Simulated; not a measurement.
MoPt under changes of volume

One of the cells (15.605 Å³/atom); the others are scaled copies at fixed shape and fractional positions:

```
Pt Mo
1.0
     2.82147    0.00000    0.00000
    -1.41074    2.44347    0.00000
     0.00000    0.00000    4.52709
Pt Mo
1 1
Cartesian
  0.0000 1.6290 2.2635
  1.4107 0.8145 0.0000
```

The cell comes from a database or a generator and needn't be the stable form of this composition.

```yaml
Program: an electronic-structure code
Functional: LDA
Potentials_or_basis: built-in PAW
Cutoff: "420 eV (not typed: the program's choice for these potentials)"
k_mesh: 11 × 11 × 6
Occupations: fermi-dirac, width 0.05 eV
Spin: no spin polarisation
```

```csv
volume (Å³/atom),energy over the lowest point (meV/atom),pressure (GPa)
14.669,0.00,1.2
14.981,4.07,-5.2
15.293,?,?
15.605,45.75,-15.7
15.917,80.82,-20.1
16.230,123.91,-24.0
16.542,174.06,-27.4
```

Q: What does the run at 15.293 Å³/atom give?

A: Energy over the lowest point 19.77 meV/atom; pressure -10.8 GPa.

Worked out: A Birch-Murnaghan fit of order 3 (a polynomial in V^(-2/3)) to the other rows has its minimum at 14.72 Å³/atom with B0 = V·E''(V) = 312 GPa and B' = 4.9 at fixed shape and positions, which overstates the stiffness. It gives 19.79 meV/atom at 15.293 Å³/atom, against the run's 19.77, and -dE/dV = -10.8 GPa, against -10.8.

Energies are extrapolated to zero smearing.

Caveats: the PAW data sets come from PBE, with cores solved anew for the run's functional, which leaves a small shift of forces and pressure.

Cost: 7 timed runs behind this (LDA single point; inputs of 2 atoms) took 1.9 to 3 s of wall time each (median 2.4 s), on 2 threads of Intel Xeon at 2.7 GHz. Launch command: `dft run input.yaml --threads 2 --pin off --max-ram 5632MiB --backend cpu --events-out ev --progress --plain --runs-dir out`. The hosts were shared, so the times are rough. The program was a development build.
